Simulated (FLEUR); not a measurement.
# NaBi (P4/mmm) in FLEUR: a series of runs

The runs below take NaBi through band structure, equation of state, with PBE, PBEsol.

All numbers are computed with FLEUR MaX-R8.1 (later development tree); they aren't measurements. Logs are shortened: lines on timing, memory, paths and dates and some standing lists are left out, and cuts for length are marked.

## Step 1: Starting point

It takes space group P4/mmm (No. 123, tetragonal). Conventional cell: a = 3.405 Å, b = 3.405 Å, c = 4.867 Å, α = 90.00°, β = 90.00°, γ = 90.00°. Around Bi (site symmetry 4/mmm) lie 4 Bi at 3.41 Å and 8 Na at 3.42 Å. Na (site symmetry 4/mmm) is surrounded by 4 Na at 3.41 Å and 8 Bi at 3.42 Å.

The cell is a database's computed one.

## Step 2: Band structure, PBE

inp.xml reads:

```xml
<?xml version="1.0" encoding="UTF-8" standalone="no"?>
<fleurInput fleurInputVersion="0.39">
   <comment>
      NaBi                                                                                                
   </comment>
   <calculationSetup>
      <cutoffs Kmax="4.1" Gmax="12.7" GmaxXC="12.7" numbands="0"/>
      <scfLoop itmax="60" minDistance="0.00001" maxIterBroyd="15" imix="Anderson" alpha="0.05" precondParam="0.0" spinf="2.0" sdNocoIR="T"/>
      <coreElectrons ctail="T" frcor="F" kcrel="0" coretail_lmax="0"/>
      <xcFunctional name="pbe" relativisticCorrections="F"/>
      <magnetism jspins="1"/>
      <soc l_soc="F" theta="0.0" phi="0.0" spav="F"/>
      <expertModes spex="0" secvar="F"/>
      <geometryOptimization l_f="F" forcealpha="1.0" forcemix="BFGS" epsdisp="0.00001" epsforce="0.00001"/>
      <ldaU l_linMix="F" mixParam="0.05" spinf="1.0"/>
   </calculationSetup>
   <cell>
      <bzIntegration valenceElectrons="30.0" mode="hist" fermiSmearingEnergy="0.00183747">
         <kPointListSelection listName="default-1"/>
         <!-- k-points included here -->
         <xi:include xmlns:xi="http://www.w3.org/2001/XInclude" href="kpts.xml"> </xi:include>
      </bzIntegration>
      <!-- symmetry operations included here -->
      <xi:include xmlns:xi="http://www.w3.org/2001/XInclude" href="sym.xml"> </xi:include>
      <bulkLattice scale="1.0">
[... 31 lines left out ...]
         </electronConfig>
         <energyParameters s="3" p="2" d="3" f="4"/>
         <lo type="SCLO" l="0" n="2" eDeriv="0"/>
         <lo type="HELO" l="1" n="3" eDeriv="0"/>
         <lo type="HELO" l="1" n="3" eDeriv="1"/>
         <lo type="SCLO" l="2" n="3" eDeriv="2"/>
         <lo type="SCLO" l="3" n="4" eDeriv="2"/>
      </species>
   </atomSpecies>
   <atomGroups>
      <atomGroup species="Bismuth (Bi)">
         <relPos label="                   1">.0000000000 .0000000000 .0000000000</relPos>
         <force calculate="T" relaxXYZ="TTT"/>
      </atomGroup>
      <atomGroup species="Sodium (Na)">
         <relPos label="                   2">1.000/2.000 1.000/2.000 1.000/2.000</relPos>
         <force calculate="T" relaxXYZ="TTT"/>
      </atomGroup>
   </atomGroups>
   <output dos="F" band="F" slice="F">
      <checks vchk="F" cdinf="F"/>
      <bandDOS minEnergy="-.5*Htr" maxEnergy="0.5*Htr" sigma="0.015" storeEVData="T"/>
      <vacuumDOS vacdos="F" integ="F" star="F" nstars="0" locx1="0.0" locy1="0.0" locx2="0.0" locy2="0.0" nstm="0" tworkf="0.0"/>
      <unfoldingBand unfoldBand="F" supercellX="1" supercellY="1" supercellZ="1"/>
      <plotting iplot="0" polar="F">
         <plot TwoD="T" vec1="  1.0  0.0  0.0" vec2="  0.0  1.0  0.0" vec3="  0.0  0.0  1.0" zero="  0.0  0.0  0.0" file="plot"/>
      </plotting>
      <chargeDensitySlicing numkpt="0" minEigenval="0.0" maxEigenval="0.0" nnne="0" pallst="F"/>
      <specialOutput eonly="F"/>
      <moessbauerParams electricFieldGradient="T" isomerShift="T" coreHyperfine="T" valenceHyperfine="T"/>
      <magneticCircularDichroism mcd="F" energyLo="-10.0" energyUp="0.0"/>
   </output>
  <!-- We include the file relax.xml here to enable relaxations (see documentation) -->
  <xi:include xmlns:xi="http://www.w3.org/2001/XInclude" href="relax.xml"> <xi:fallback/> </xi:include>
</fleurInput>
```

crystal.txt reads:

```
NaBi
&input cartesian=F /
3.4052036200  0.0000000000  0.0000000000
0.0000000000  3.4052036200  0.0000000000
0.0000000000  0.0000000000  4.8671386200
1.8897261246
1.0 1.0 1.0

2
83 0.0000000000  0.0000000000  0.0000000000
11 0.5000000000  0.5000000000  0.5000000000

&kpt div1=8 div2=8 div3=6 gamma=T /
```

inp.xml (bands) reads:

```
<?xml version="1.0" encoding="UTF-8" standalone="no"?>
<fleurInput fleurInputVersion="0.39">
   <comment>
      NaBi                                                                                                
   </comment>
   <calculationSetup>
      <cutoffs Kmax="4.1" Gmax="12.7" GmaxXC="12.7" numbands="0"/>
      <scfLoop itmax="60" minDistance="0.00001" maxIterBroyd="15" imix="Anderson" alpha="0.05" precondParam="0.0" spinf="2.0" sdNocoIR="T"/>
      <coreElectrons ctail="T" frcor="F" kcrel="0" coretail_lmax="0"/>
      <xcFunctional name="pbe" relativisticCorrections="F"/>
      <magnetism jspins="1"/>
      <soc l_soc="F" theta="0.0" phi="0.0" spav="F"/>
      <expertModes spex="0" secvar="F"/>
      <geometryOptimization l_f="F" forcealpha="1.0" forcemix="BFGS" epsdisp="0.00001" epsforce="0.00001"/>
      <ldaU l_linMix="F" mixParam="0.05" spinf="1.0"/>
   </calculationSetup>
   <cell>
      <bzIntegration valenceElectrons="30.0" mode="hist" fermiSmearingEnergy="0.00183747">
         <kPointListSelection listName="path-1"/>
         <!-- k-points included here -->
         <xi:include xmlns:xi="http://www.w3.org/2001/XInclude" href="kpts.xml"> </xi:include>
      </bzIntegration>
      <!-- symmetry operations included here -->
      <xi:include xmlns:xi="http://www.w3.org/2001/XInclude" href="sym.xml"> </xi:include>
      <bulkLattice scale="1.0">
[... 31 lines left out ...]
         </electronConfig>
         <energyParameters s="3" p="2" d="3" f="4"/>
         <lo type="SCLO" l="0" n="2" eDeriv="0"/>
         <lo type="HELO" l="1" n="3" eDeriv="0"/>
         <lo type="HELO" l="1" n="3" eDeriv="1"/>
         <lo type="SCLO" l="2" n="3" eDeriv="2"/>
         <lo type="SCLO" l="3" n="4" eDeriv="2"/>
      </species>
   </atomSpecies>
   <atomGroups>
      <atomGroup species="Bismuth (Bi)">
         <relPos label="                   1">.0000000000 .0000000000 .0000000000</relPos>
         <force calculate="T" relaxXYZ="TTT"/>
      </atomGroup>
      <atomGroup species="Sodium (Na)">
         <relPos label="                   2">1.000/2.000 1.000/2.000 1.000/2.000</relPos>
         <force calculate="T" relaxXYZ="TTT"/>
      </atomGroup>
   </atomGroups>
   <output dos="F" band="T" slice="F">
      <checks vchk="F" cdinf="F"/>
      <bandDOS minEnergy="-.5*Htr" maxEnergy="0.5*Htr" sigma="0.015" storeEVData="T"/>
      <vacuumDOS vacdos="F" integ="F" star="F" nstars="0" locx1="0.0" locy1="0.0" locx2="0.0" locy2="0.0" nstm="0" tworkf="0.0"/>
      <unfoldingBand unfoldBand="F" supercellX="1" supercellY="1" supercellZ="1"/>
      <plotting iplot="0" polar="F">
         <plot TwoD="T" vec1="  1.0  0.0  0.0" vec2="  0.0  1.0  0.0" vec3="  0.0  0.0  1.0" zero="  0.0  0.0  0.0" file="plot"/>
      </plotting>
      <chargeDensitySlicing numkpt="0" minEigenval="0.0" maxEigenval="0.0" nnne="0" pallst="F"/>
      <specialOutput eonly="F"/>
      <moessbauerParams electricFieldGradient="T" isomerShift="T" coreHyperfine="T" valenceHyperfine="T"/>
      <magneticCircularDichroism mcd="F" energyLo="-10.0" energyUp="0.0"/>
   </output>
  <!-- We include the file relax.xml here to enable relaxations (see documentation) -->
  <xi:include xmlns:xi="http://www.w3.org/2001/XInclude" href="relax.xml"> <xi:fallback/> </xi:include>
</fleurInput>
```

Potentials or basis: all-electron, FLAPW.

Run with:

```sh
$ inpgen -f crystal.txt -profile fastHighL
$ # inp.xml edited to the form shown
$ fleur_MPI
$ fleur_MPI   # second run, on inp.xml (bands)
```

The program printed:

```text
Welcome to FLEUR        (www.flapw.de)
      MaX-Release 8.1          (www.max-centre.eu)

 ========== k-point set info ==========
 Selected k-point list: default-1
 k-point list type: mesh
 8 x 8 x 6
 Number of k points: 60

 ------------Calculation Setup---------------------------
 Number of MPI-tasks      :            1
 Number of PE/node        :            1
 Number of OMP-threads    :            1
 Most efficient MPI parallelization for:
           1           2           3           4           5           6          10          12          15          20          30          60
 Additional eigenvalue parallelization possible
 Number of basis functions:          526
 Approximate size of matrices (H+S) per k-point:         0.004 GB
 --------------------------------------------------------
 Iteration:     1   Distance:       8.92714344 me/bohr^3
 Iteration:     2   Distance:       8.41895717 me/bohr^3
 Iteration:     3   Distance:       2.33977640 me/bohr^3
 Iteration:     4   Distance:       0.21604094 me/bohr^3
 Iteration:     5   Distance:       0.20572213 me/bohr^3
 Iteration:     6   Distance:       0.05539821 me/bohr^3
 Iteration:     7   Distance:       0.01355042 me/bohr^3
 Iteration:     8   Distance:       0.01272030 me/bohr^3
 Iteration:     9   Distance:       0.00303770 me/bohr^3
 Iteration:    10   Distance:       0.00049631 me/bohr^3
 Iteration:    11   Distance:       0.00040201 me/bohr^3
 Iteration:    12   Distance:       0.00009126 me/bohr^3
 Iteration:    13   Distance:       0.00001510 me/bohr^3
 Iteration:    14   Distance:       0.00001163 me/bohr^3
 Iteration:    15   Distance:       0.00000102 me/bohr^3

 ********************************************************************
 Run finished successfully
 Stop message:
   all done
 ********************************************************************
```

Run time: 93 s. Hardware: 1 thread of Arm Neoverse V1, shared host; peak memory 0.08 GiB.

Results:

```yaml
Free_energy: -591673.0177 eV
Band_gap_along_the_path: none (metal or under the smearing width)
Valence_electrons_inside_the_program's_atomic_spheres: Bi 18.87; Na 8.28 (radii Bi 2.66, Na 2.66 bohr)
```

Levels at the corners of the path, in eV from the Fermi level:
```tsv
point	band 12	band 13	band 14	band 15	band 16	band 17	band 18	band 19
Γ	-22.37	-11.86	-1.94	0.51	3.03	3.03	6.30	6.84
X	-22.32	-10.29	-4.25	-0.25	3.09	4.62	4.64	4.69
M	-22.31	-8.79	-2.49	-2.49	1.60	2.49	5.72	6.41
Γ	-22.37	-11.86	-1.94	0.51	3.03	3.03	6.30	6.84
Z	-22.37	-11.68	-4.15	3.20	3.20	6.24	6.50	8.01
R	-22.32	-10.18	-3.87	-2.02	1.39	4.88	8.52	9.34
A	-22.31	-8.67	-2.27	-2.27	-0.14	3.12	3.62	3.62
Z	-22.37	-11.68	-4.15	3.20	3.20	6.24	6.50	8.01
X	-22.32	-10.29	-4.25	-0.25	3.09	4.62	4.64	4.69
R	-22.32	-10.18	-3.87	-2.02	1.39	4.88	8.52	9.34
M	-22.31	-8.79	-2.49	-2.49	1.60	2.49	5.72	6.41
A	-22.31	-8.67	-2.27	-2.27	-0.14	3.12	3.62	3.62
```

Core levels (eV from the Fermi level):
```
atom                                                                                                                                                                                                                                                     levels
1 Bi  1s1/2 -90519.8, 2s1/2 -16245.7, 2p1/2 -15606.0, 2p3/2 -13285.7, 3s1/2 -3917.9, 3p1/2 -3629.4, 3p3/2 -3109.8, 4s1/2 -896.0, 3d3/2 -2638.3, 3d5/2 -2528.2, 4p1/2 -770.7, 4p3/2 -642.6, 5s1/2 -152.9, 4d3/2 -439.1, 4d5/2 -415.2, 4f5/2 -151.0, 4f7/2 -145.5
2 Na                                                                                                                                                                                                                                              1s1/2 -1029.3
```

Caveat: spin-orbit coupling is left out, which moves the levels of the heavy elements.

(Continued in part 2 of 2.)
